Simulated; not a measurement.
This script for relaxations under a series of pressures of ScCu, space group Pm-3m with the Python package of the program (0.2.0) holds a mistake.

`sccu_compress.py`:
```python
from dataclasses import dataclass

import dft as az
import numpy as np
import pandas as pd
from pymatgen.core import Lattice, Structure
from pymatgen.io.ase import AseAtomsAdaptor


@dataclass(frozen=True)
class RunConfig:
    filling: str = "Marzari-Vanderbilt"
    xc: str = "pbesol"
    cutoff: int = 510


opts = RunConfig()

def edges_and_angles(cell):
    cell = np.asarray(cell)
    a, b, c = np.linalg.norm(cell, axis=1)
    cosines = cell[1] @ cell[2] / (b * c), cell[0] @ cell[2] / (a * c), cell[0] @ cell[1] / (a * b)
    return (a, b, c, *np.degrees(np.arccos(cosines)))

pmg_structure = Structure(
    Lattice([(3.256, 0.0, 0.0), (0.0, 3.256, 0.0), (0.0, 0.0, 3.256)]),
    ["Sc", "Cu"],
    [
        (0.5, 0.5, 0.5),
        (0.0, 0.0, 0.0),
    ],
)
structure = az.Crystal.from_ase(AseAtomsAdaptor.get_atoms(pmg_structure))

calculation = structure.calculation()
calculation = calculation.occupations(opts.filling)
calculation = calculation.functional(opts.xc)
calculation = calculation.kpoints(7)
calculation = calculation.basis(opts.cutoff)

rows = []
for pressure in [-2, 0, 2, 5, 10]:
    result = calculation.relax(cell=True, pressure=pressure, max_steps=30, force_tolerance=-0.01).run()
    cell = result.lattice.cell_ang
    n_atoms = len(result.lattice.sites)
    volume = abs(np.linalg.det(cell)) / n_atoms
    enthalpy = result.report["free_energy_ev"] / n_atoms + pressure * volume / 160.21766
    rows.append((pressure, volume, enthalpy, *edges_and_angles(cell)))
    print(f"{pressure} GPa done: {volume:.4f} A^3/atom")

table = pd.DataFrame(rows, columns=["P_GPa", "V_A3_atom", "H_eV_atom", "a", "b", "c", "alpha", "beta", "gamma"])
print(table.round(4).to_string(index=False))
p, v = np.array([row[0] for row in rows], float), np.array([row[1] for row in rows])
print("mean bulk modulus between rows (GPa):", np.round(-np.diff(p) / np.diff(np.log(v)), 1))
```

```console
$ python sccu_compress.py
Traceback (most recent call last):
  File "sccu_compress.py", line 43, in <module>
    result = calculation.relax(cell=True, pressure=pressure, max_steps=30, force_tolerance=-0.01).run()
  ...
dft.RefusalError: invalid value for `relax.f_tol`: must be finite and > 0; got -0.01 eV/Å
```
(Library frames cut from the traceback.)

Why does it end like this?

The fault: force tolerance negative. The change:

```diff
--- before
+++ after
@@ -42,3 +42,3 @@
 for pressure in [-2, 0, 2, 5, 10]:
-    result = calculation.relax(cell=True, pressure=pressure, max_steps=30, force_tolerance=-0.01).run()
+    result = calculation.relax(cell=True, pressure=pressure, max_steps=30).run()
     cell = result.lattice.cell_ang
```

After the fix:

```console
$ python sccu_compress.py
-2 GPa done: 16.8893 A^3/atom
0 GPa done: 16.5274 A^3/atom
2 GPa done: 16.2096 A^3/atom
5 GPa done: 15.7905 A^3/atom
10 GPa done: 15.1928 A^3/atom
 P_GPa  V_A3_atom  H_eV_atom      a      b      c  alpha  beta  gamma
    -2    16.8893 -4350.5383 3.2326 3.2326 3.2326   90.0  90.0   90.0
     0    16.5274 -4350.3299 3.2093 3.2093 3.2093   90.0  90.0   90.0
     2    16.2096 -4350.1256 3.1886 3.1886 3.1886   90.0  90.0   90.0
     5    15.7905 -4349.8262 3.1609 3.1609 3.1609   90.0  90.0   90.0
    10    15.1928 -4349.3431 3.1205 3.1205 3.1205   90.0  90.0   90.0
mean bulk modulus between rows (GPa): [ 92.3 103.  114.5 129.6]
```

Total energies depend on the potentials; only differences at equal settings carry meaning. The run is spin-unpolarised. At a fixed pressure a relaxation lowers the enthalpy F + PV, while F alone can rise. The mesh is modest for a metal, so energies can be off by several to tens of meV an atom and pressures by half a GPa or more; differences at equal mesh fare better. The starting cell is as deposited in a crystallographic database; the results hold for this polymorph, which needn't be the stable one. Symmetry holds the cell in this phase, whether or not it is the stable one at each pressure. Wall time of the script: 25 s on 1 thread of Arm Neoverse V1, on a shared host, peak memory 0.49 GiB.

(Lines on the test bed's own set-up are left out of the output.)
